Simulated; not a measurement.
**Al$_{2}$O$_{3}$: generalised stacking fault**

These are results of an electronic-structure code, DFT LDA, scalar-relativistic, plane waves, PAW, not measurements. The runs took a 420 eV cutoff, a Γ-centred 5×5×3 mesh and Gaussian smearing (0.05 eV). No spin polarisation. Energies are free energies at this smearing, counted from the undisturbed cell; pressure is positive in compression.

The undisturbed cell (relaxed at this level; this form isn't the usual structure):

```
CELL_PARAMETERS angstrom
-4.33002 2.84511 -0.03070
-4.33002 -2.84511 -0.03070
-4.21046 0.00000 9.17802
ATOMIC_POSITIONS crystal
Al 0.92670 0.74338 0.04031
Al 0.92670 0.74338 0.54031
Al 0.07330 0.25662 0.95969
Al 0.07330 0.25662 0.45969
Al 0.74338 0.92670 0.79031
Al 0.74338 0.92670 0.29031
Al 0.25662 0.07330 0.20969
Al 0.25662 0.07330 0.70969
O 0.82324 0.60489 0.92468
O 0.82324 0.60489 0.42468
O 0.95760 0.04240 0.87500
O 0.95760 0.04240 0.37500
O 0.39511 0.17676 0.82532
O 0.39511 0.17676 0.32532
O 0.17676 0.39511 0.07532
O 0.17676 0.39511 0.57532
O 0.04240 0.95760 0.12500
O 0.04240 0.95760 0.62500
O 0.60489 0.82324 0.17468
O 0.60489 0.82324 0.67468
```

The cut lies on the cell's a–b face, a (0 0 1) plane (indices in the standard cell, whose axes needn't be the Cartesian ones shown) of area 24.64 Å², between layers 0.74 Å apart. Vector c is tilted by f times 1·a − 1·b (length 5.690 Å) with the atoms' Cartesian places fixed: one unrelaxed fault a cell.

```csv
f,γ (mJ/m²),"shear traction, the slope of γ along the slip (GPa)",gap on the mesh (eV)
0.0000,0,0.0,4.71
0.1000,1276,41.4,4.10
0.2000,4082,50.2,2.55
0.3000,6292,?,?
0.4000,?,-1.0,?
0.5000,6646,-3.8,0.00
0.6000,6329,-8.9,0.00
0.7000,5511,-21.0,0.00
0.8000,?,-41.4,?
0.9000,1260,-39.6,3.20
```

Where the gap reads zero the k-mesh, chosen for the insulator, is on the coarse side.

(1) Give the withheld values.

Results:

(1) shear traction, the slope of γ along the slip (GPa) at f = 0.3000: 23.8; gap on the mesh (eV) at f = 0.3000: 0.94; γ (mJ/m²) at f = 0.4000: 6833; gap on the mesh (eV) at f = 0.4000: 0.27; γ (mJ/m²) at f = 0.8000: 3734; gap on the mesh (eV) at f = 0.8000: 0.61.

Cost: 10 runs of about 5 core-minutes in all, on Oxide Virtual Turin-like Processor (Zen 5) (shared hosts).